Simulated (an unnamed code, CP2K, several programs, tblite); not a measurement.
Energy against volume for YCuTe2 (P3m1) from a database structure, at fixed shape and fractional coordinates, computed by several methods (PBE and r2SCAN, where shown, with plane waves in the unnamed code); the cell shown is that of r2SCAN. With free coordinates or axes held, a curve is too stiff, and on another method's shape its minimum isn't the method's own volume. Space group P3m1 (No. 156), trigonal; a = 4.348 Å, c = 6.895 Å in the conventional setting, 28.22 Å³ an atom. Around Y lie 6 Te at 3.03–3.15 Å; around Cu lie 4 Te at 2.60–2.61 Å; around Te lie 1 Cu at 2.61 Å and 3 Y at 3.03 Å; around Te lie 3 Cu at 2.60 Å and 3 Y at 3.15 Å. Calculated for a static, non-magnetic cell. Energies count from each curve's lowest point; fits are third-order Birch-Murnaghan.

```cif
data_structure
_symmetry_space_group_name_H-M 'P3m1'
_symmetry_Int_Tables_number 156
_cell_length_a 4.3475
_cell_length_b 4.3475
_cell_length_c 6.8952
_cell_angle_alpha 90.000
_cell_angle_beta 90.000
_cell_angle_gamma 120.000
_cell_volume 112.86
loop_
_atom_site_label
_atom_site_type_symbol
_atom_site_symmetry_multiplicity
_atom_site_Wyckoff_symbol
_atom_site_fract_x
_atom_site_fract_y
_atom_site_fract_z
_atom_site_occupancy
Y1 Y 1 a 0.00000 0.00000 0.99009 1
Cu1 Cu 1 b 0.33333 0.66667 0.36518 1
Te1 Te 1 b 0.33333 0.66667 0.74435 1
Te2 Te 1 c 0.66667 0.33333 0.26639 1
```

Task: PBE, on the shape of its own relaxed cell, gives
```tsv
V (Å³/atom)	E (meV/atom)
26.820	19.54
27.676	4.62
28.532	0.00
29.388	4.13
30.244	15.70
```
What equilibrium volume and bulk modulus follow?

Result: V₀ = 28.53 Å³ an atom and B₀ = 54 GPa.

GFN1-xTB (tblite), on the shape of the cell shown, as a cluster of 72 atoms at the zone centre:
```tsv
V (Å³/atom)	E (meV/atom)
24.830	10.76
26.523	0.00
28.216	37.34
29.909	107.89
31.602	201.92
```
V₀ = 25.98 Å³ an atom and B₀ = 77 GPa.

Task: r2SCAN, on the shape of its own relaxed cell, gives
```csv
V (Å³/atom),E (meV/atom)
26.523,20.85
27.370,4.94
28.216,0.00
29.063,4.40
29.909,16.75
```
What equilibrium volume and bulk modulus follow?

Result: V₀ = 28.22 Å³ an atom and B₀ = 59 GPa.

Task: PBE/DZVP (CP2K), on the shape of the cell shown, gives
```csv
V (Å³/atom),E (meV/atom)
24.830,125.01
26.523,35.54
28.216,0.00
29.909,3.51
31.602,35.21
```
What equilibrium volume and bulk modulus follow?

Result: V₀ = 28.87 Å³ an atom and B₀ = 55 GPa.

light PBE (260 eV and a coarse mesh), on the shape of the cell shown:

| V (Å³/atom) | E (meV/atom) |
| --- | --- |
| 25.959 | 52.46 |
| 27.087 | 18.44 |
| 28.216 | 9.43 |
| 29.345 | 0.00 |
| 30.473 | 20.42 |
| 31.602 | 38.05 |

The points scatter about the fit by more than 0.3 meV an atom, since at so low a cutoff the number of plane waves jumps with the volume, so no fit is quoted.

Wall-clock times, where recorded: PBE single point in the unnamed code (11 runs, 4 atoms), 1.6 to 6.2 s each on 2 threads; r2SCAN single point in the unnamed code (5 runs, 4 atoms), 12 to 14 s each on 2 threads. They ran on Arm Neoverse V1. Each time covers all that its run computed. The hosts were shared with other jobs. The unnamed code was a development build.
